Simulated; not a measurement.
**CaC2: the band gap up the ladder of functionals**

One table from this session's results is given with a row withheld; the runs are named, their logs left out.

Program: an electronic-structure code. PAW datasets, plane waves. Calculated at 0 K for a non-magnetic cell.

### The structure to begin with

The cell was relaxed beforehand with r2SCAN.

Space group C2/c (No. 15), monoclinic; conventional cell a = 6.593 Å, b = 4.168 Å, c = 7.330 Å, β = 106.7°, 16.08 Å³ an atom. Near Ca stand 8 C at 2.56–2.82 Å; near C stand 1 C at 1.25 Å.

Coordinates:

Space group C2/c (No. 15). a = 6.593 Å, b = 4.168 Å, c = 7.330 Å, α = 90.00°, β = 106.73°, γ = 90.00°
| atom | site | symmetry | x | y | z |
| --- | --- | --- | --- | --- | --- |
| Ca | 4e | 2 | 0.0000 | 0.8228 | 0.7500 |
| C | 8f | 1 | 0.7827 | 0.3598 | 0.5592 |

Set-up of the first run:

File input.yaml:

```yaml
crystal:
  lattice:
    - [3.2966688909, -2.0839641852, 0.0202741007]
    - [3.2966688909, 2.0839641852, 0.0202741007]
    - [-2.1537100132, 0.0, 7.0064745845]
  atoms:
    - { symbol: Ca, position: [0.1772106441, 0.8227893559, 0.75] }
    - { symbol: Ca, position: [0.8227893559, 0.1772106441, 0.25] }
    - { symbol: C, position: [0.4228699356, 0.1424405767, 0.5592488037] }
    - { symbol: C, position: [0.8575594233, 0.5771300644, 0.9407511963] }
    - { symbol: C, position: [0.1424405767, 0.4228699356, 0.0592488037] }
    - { symbol: C, position: [0.5771300644, 0.8575594233, 0.4407511963] }
kpoints:
  mp_grid: { grid: [8, 8, 4] }
  band_path:
    path:
      - [[0.0, 0.0, 0.0], [-0.3589281959789, 0.3589281959789, -1.431180596303e-17]]
      - [[-0.6410718040211, -0.3589281959789, -6.52973999076e-17], [-0.5, -0.5, -6.52973999076e-17], [0.0, 0.0, 0.0], [-0.5, -0.5, 0.5], [-0.6692845859996, -0.3307154140004, 0.5]]
      - [[-0.3307154140004, 0.3307154140004, 0.5], [-3.957724750208e-20, -3.957724750208e-20, 0.5], [0.0, 0.0, 0.0]]
      - [[-0.5, -4.87419042968e-17, 0.5], [0.0, 0.0, 0.0], [-0.5, -7.930593830373e-18, -3.26486999538e-17]]
    npoints: 10
hamiltonian:
  xc: pbe
scf:
  occupations: { method: fermi_dirac, width: 0.02 }
  n_extra_bands: 5
output:
  forces: true
  stress: true
  eigenvalues: true
```

Run with:

```console
$ dft run input.yaml --threads 4 --pin off --max-ram 5529MiB --backend cpu --events-out ev --progress --plain --runs-dir out
```

Among the steps run: Band structure with PBE; r2SCAN at the same geometry; HSE06 at the same geometry; PBE0; LDA at the same geometry; Single point with DDH-PBE0; r2SCAN0 at the same geometry.

One table of the session follows, with a row left open; its other results are not shown here.

| level | gap (eV) |
| --- | --- |
| PBE | 1.96 |
| r2SCAN | 2.31 |
| HSE06 | 3.28 |
| PBE0 | 4.02 |
| LDA | ? |
| DDH-PBE0 | 4.08 |
| r2SCAN0 | 4.24 |

Estimate the missing values for LDA.

**Answer.** gap (eV): 1.81. In the column «gap (eV)» it is the lowest.

Meshes: PBE 8×8×4, r2SCAN 8×8×4, HSE06 4×4×2, PBE0 4×4×2, LDA 8×8×4, DDH-PBE0 4×4×2, r2SCAN0 4×4×2

LDA gives the least gap, 1.81 eV, and r2SCAN0 the largest, 4.24 eV. PBE reaches 60 % of the HSE06 value, and r2SCAN 70 %. PBE0 lies 0.75 eV above HSE06, which differs from it by screening the long-range exchange.

Limits of these values: Warnings in the runs' records: stress exchange threshold loose, stress scf threshold loose.

Cost: 7 timed runs behind this (inputs of 6 atoms) took 3 to 54 s of wall time each (median 34 s), on 4 threads of Arm Neoverse V1. For example: LDA single point, 3 s; PBE band structure, 4.1 s; r2SCAN single point, 8.8 s; PBE0 single point, 34 s; HSE06 single point, 35 s; r2SCAN0 single point, 52 s. This isn't a like-for-like benchmark. The hosts were shared, and the program was a development build.
